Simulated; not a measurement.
A first try at a phonon calculation by linear response of Ti, space group Fm-3m, using the program's Python interface.

Script `dfpt_ti.py`:
```python
# -*- coding: utf-8 -*-
"""Zone-centre and zone-boundary phonons of Ti by linear response."""

from pathlib import Path

import dft as az
import numpy as np

CUTOFF_EV = 470
SMEARING = "fermi_dirac"
MESH = (14, 14, 14)

crystal = (
    az.Lattice.of((0.0, 2.03, 2.03), (2.03, 0.0, 2.03), (2.03, 2.03, 0.0))
    .atom("Ti", (0.0, 0.0, 0.0))
)

base = (
    crystal.calculation()
    .functional(az.Functional.LDA)
    .basis(CUTOFF_EV)
    .occupations(SMEARING)
    .scf(nelm=100)
    .kpoints(*MESH)
    .phonons("dfpt", points=[(0, 0, 0), (0, 0, 0.5)])
)
done = base.run(runs_dir="runs")
ph = done.phonons

for q in ph.qpoints:
    thz = np.asarray(q.omega_inv_cm) / 33.35641
    print("q = ({:.2f}, {:.2f}, {:.2f})".format(*q.q_frac), np.round(thz, 2) + 0.0, "THz")
```

```console
$ python dfpt_ti.py
Traceback (most recent call last):
  File "dfpt_ti.py", line 23, in <module>
    .scf(nelm=100)
     ~~~^^^^^^^^^^
TypeError: ScfStep.scf() got an unexpected keyword argument 'nelm'
```

Why does it end like this?

The fault: the step has no keyword nelm; its name for that setting is max_iterations, and without it the default holds. The change:

```diff
--- before
+++ after
@@ -22,3 +22,2 @@
     .occupations(SMEARING)
-    .scf(nelm=100)
     .kpoints(*MESH)
```

The mended script runs so:

Running `python dfpt_ti.py` prints:
```text
q = (0.00, 0.00, 0.00) [0. 0. 0.] THz
q = (0.00, 0.00, 0.50) [2.48 2.48 5.01] THz
```

Notes:
- The run is spin-unpolarised.
- The cell isn't relaxed first, so the values belong to this volume.
- This isn't the structure that Ti takes at ambient conditions.
- The structure is taken as given; imaginary modes can come from an unrelaxed or unstable start. Phonons of metals also depend on mesh and smearing.
- Finished in 23 s on 1 thread of Arm Neoverse V2 (shared host), peak memory 0.71 GiB.
